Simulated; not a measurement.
MnS:

```
Mn S
1.0
     0.00000    2.47346    2.47346
     2.47346    0.00000    2.47346
     2.47346    2.47346    0.00000
Mn S
1 1
Direct
  0.00000 0.00000 0.00000
  0.75000 0.75000 0.75000
```

The cell is a database's computed one.

Base run:

| Quantity | Value |
| --- | --- |
| Program | unnamed code |
| Functional | r2SCAN |
| Potentials or basis | built-in PAW |
| Cutoff | 500 eV (not typed: the program's choice for these potentials) |
| k mesh | 9 × 9 × 9 |
| Occupations | fermi-dirac, width 0.05 eV |
| Spin | collinear spin, ferromagnetic start |
| Starting moments | [4.0, 0.0] μB |
| Hubbard terms | Mn d U = 3 eV |

Its results: band gap on the k mesh none (metal or under the smearing width); pressure 57.8 GPa; net moment 4.67 μB per cell; site moments Mn +3.83; S +0.09 μB.

Q: After a change of settings the same cell gave: band gap on the k mesh none (metal or under the smearing width); pressure 64.9 GPa; net moment 4.87 μB per cell; site moments Mn +3.96; S +0.11 μB. Which change was it?
A. hubbard terms from Mn d U = 3 eV to Mn d U = 2 eV
B. hubbard terms from Mn d U = 3 eV to none; hubbard projectors from ortho-atomic (the default) to none
C. hubbard terms from Mn d U = 3 eV to Mn d U = 4 eV

A: C.

Caveats: the magnetic or orbital state may not be the lowest; the pressure on the cell as given is tens of GPa; a cell with one magnetic atom can't hold antiferromagnetic order, which such compounds often take; the PAW data sets come from PBE, with cores solved anew for the run's functional, which leaves a small shift of forces and pressure.

Runs at the PBE level aren't shown here.

Wall-clock times with 2 atoms in the input: r2SCAN+U band structure (7 runs), 5.5 to 14 s each; r2SCAN band structure, 6 s. They ran on 2 threads of AMD EPYC 9R45 (Zen 5). Launch command: `dft run input.yaml --threads 2 --pin off --max-ram 5632MiB --backend cpu --events-out ev --progress --plain --runs-dir out`. Each time covers all that its run computed. The hosts were shared with other jobs. The program was a development build.
